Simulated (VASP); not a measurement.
Set up this calculation in VASP 6.6.1, as the native input.

```yaml
Task: relaxation of cell and atoms
Functional: RPBE
Potentials_or_basis: VASP PAW PBE potentials, release 64 (Ga_d, As)
Cutoff: 600 eV
k_mesh: 12 × 12 × 6
Occupations: gaussian, width 0.1 eV
Spin: no spin polarisation
Further_INCAR_settings: ALGO = Normal; EDIFF = 1e-07; IBRION = 2; EDIFFG = -0.005; NSW = 90; ISIF = 3
```

The structure of GaAs lies in POSCAR:

```
GaAs
1.0
    3.9935904400      0.0000000000      0.0000000000
   -1.9967952200      3.4585507800      0.0000000000
    0.0000000000      0.0000000000      6.5861091900
Ga As
2 2
Direct
    0.3333333300      0.6666666700      0.9999841000
    0.6666666700      0.3333333300      0.4999841000
    0.3333333300      0.6666666700      0.3740159000
    0.6666666700      0.3333333300      0.8740159000
```

Measurements of this composition are mostly on another form, of space group No. 216.

The input as run:

INCAR

```
SYSTEM = GaAs
PREC = Accurate
ENCUT = 600
EDIFF = 1E-7
ISMEAR = 0
SIGMA = 0.1
LREAL = .FALSE.
LASPH = .TRUE.
NELM = 100
ALGO = Normal
ISIF = 3
LWAVE = .FALSE.
LCHARG = .FALSE.
GGA = RP
IBRION = 2
NSW = 90
EDIFFG = -0.005
```

KPOINTS

```
regular mesh
0
G
  12 12 6
  0 0 0
```

Potentials or basis: VASP PAW PBE potentials, release 64 (Ga_d, As).

Run with:

```sh
$ cat potpaw_PBE.64/Ga_d/POTCAR potpaw_PBE.64/As/POTCAR > POTCAR
$ mpirun -np 1 vasp_std > vasp.out
```

It gave:

| Property | Result |
| --- | --- |
| Relaxed volume | 24.49 Å³/atom |
| Relaxed cell | a = 4.094 Å, b = 4.094 Å, c = 6.748 Å, α = 90.00°, β = 90.00°, γ = 120.00° |
| Space group after relaxing (to 0.05 Å) | P6_3mc (No. 186) |
| Energy gained by relaxing | 24.7 meV/atom |
| Ionic steps | 9 |
| Pressure after relaxing | 0.0 GPa |
| Band gap on the k mesh | 0.07 eV, direct |

Caveat: the PAW data sets were made with another functional, which shifts forces and pressure a little.

Run time: 5.5 min on 1 thread of Intel(R) Xeon(R) 6975P-C (Granite Rapids), on a shared host, peak memory 0.35 GiB.
